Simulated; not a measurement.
Crystal: CaF2 (Fluorite).

```
CELL_PARAMETERS angstrom
0.00000 2.73100 2.73100
2.73100 0.00000 2.73100
2.73100 2.73100 0.00000
ATOMIC_POSITIONS crystal
Ca 0.00000 0.00000 0.00000
F 0.75000 0.75000 0.75000
F 0.25000 0.25000 0.25000
```

* Program: an electronic-structure code
* Task: single point
* Functional: PBE
* Potentials or basis: all-electron LAPW, scalar-relativistic
* Cutoff: 260 eV (chosen from the basis error)
* Basis error allowed: 0.001 eV/atom
* k mesh: 8 × 8 × 8
* Occupations: fermi-dirac, width 0.05 eV
* Spin: no spin polarisation

On this cell: pressure 2.2 GPa; largest force zero by symmetry; band gap on the k mesh 7.29 eV, indirect (least direct gap 7.55 eV).

The same run follows on a disturbed copy (atoms moved at random, drawn with an rms of 0.05 Å):

```xyz
3
Lattice="0.0000 2.7310 2.7310 2.7310 0.0000 2.7310 2.7310 2.7310 0.0000" Properties=species:S:1:pos:R:3 pbc="T T T"
Ca   -0.0491    0.0212    0.0300
F     4.1303    4.0994    4.0892
F     1.3152    1.3500    1.3442
```

Question: What changes?

Answer: The energy moves by +7.9 meV/atom; pressure 2.5 GPa; largest force 0.403 eV/Å; band gap on the k mesh 7.27 eV, indirect (least direct gap 7.52 eV).

Forces in eV/Å, atoms in the order of the input:
```
Ca   0.168 -0.153 -0.211
F   -0.397  0.026  0.064
F    0.230  0.127  0.147
```

Stress tensor (GPa, compression positive):
```
2.61 0.05 0.04
0.05 2.45 0.94
0.04 0.94 2.42
```

A k mesh can miss the band edges.

Cost: of two timed runs behind this (PBE single point; inputs of 3 atoms), the shorter took 4.7 s of wall time and the longer 63 s, on 2 threads of Arm Neoverse V1. Launch command: `dft run input.yaml --threads 2 --pin off --max-ram 6144MiB --backend cpu --events-out ev --progress --plain --runs-dir out`. The hosts were shared with other jobs. The program was a development build.
